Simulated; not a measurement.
# EuMgSn with scf.occupations.method, scf.occupations.width changed

Computed with a plane-wave PAW code (scalar-relativistic, PAW set soft_2): PBE, collinear spin, 420 eV cutoff, k-mesh 4×6×4. These are the settings of the reference run.

Cell:

```
Eu Mg Sn
1.0
     7.91663    0.00000    0.00000
     0.00000    4.84541    0.00000
     0.00000    0.00000    8.82129
Eu Mg Sn
4 4 4
Cartesian
  0.0980 1.2114 6.1325
  3.8604 3.6341 1.7219
  4.0563 1.2114 7.0994
  7.8187 3.6341 2.6888
  1.2374 1.2114 0.6133
  2.7209 3.6341 5.0239
  5.1957 1.2114 3.7974
  6.6792 3.6341 8.2080
  2.1472 1.2114 3.4798
  1.8111 3.6341 7.8904
  6.1055 1.2114 0.9309
  5.7694 3.6341 5.3415
```

The reference run of this cell is solved again as a single point with these keys changed:

| key | reference run | changed run |
| --- | --- | --- |
| scf.occupations.method | gaussian | fermi_dirac |
| scf.occupations.width | 0.05 | 0.01 |

Q: Does this change matter?

A: 

| quantity | reference run | changed run |
| --- | --- | --- |
| energy, changed less reference (meV an atom) | 0 | 0.0 |
| pressure (GPa) | 0.0 | 0.0 |
| largest force (eV/Å) | 0.00 | 0.00 |
| gap on the mesh (eV) | 0.00 | 0.00 |
| moment of the cell (μB) | 28.07 | 28.06 |

The results hardly move, so these settings together matter little here. It took 19 iterations.

Caveats: the reference run: 4f shell without a U, which puts 4f levels too near the Fermi level; the reference run: open f or d shells may hold a state above the lowest; a single point, atoms not relaxed again.

Cost: of two timed runs behind this (inputs of 12 atoms), the shorter took 49 s of wall time and the longer 3.1 min, on 8 threads of Arm Neoverse V2. Of these: PBE cell relaxation, 3.1 min. Launch command: `dft run input.yaml --threads 8 --pin off --max-ram 14336MiB --backend cpu --events-out ev --progress --plain --runs-dir out`. The hosts were shared, so the times are rough. The program was a development build.
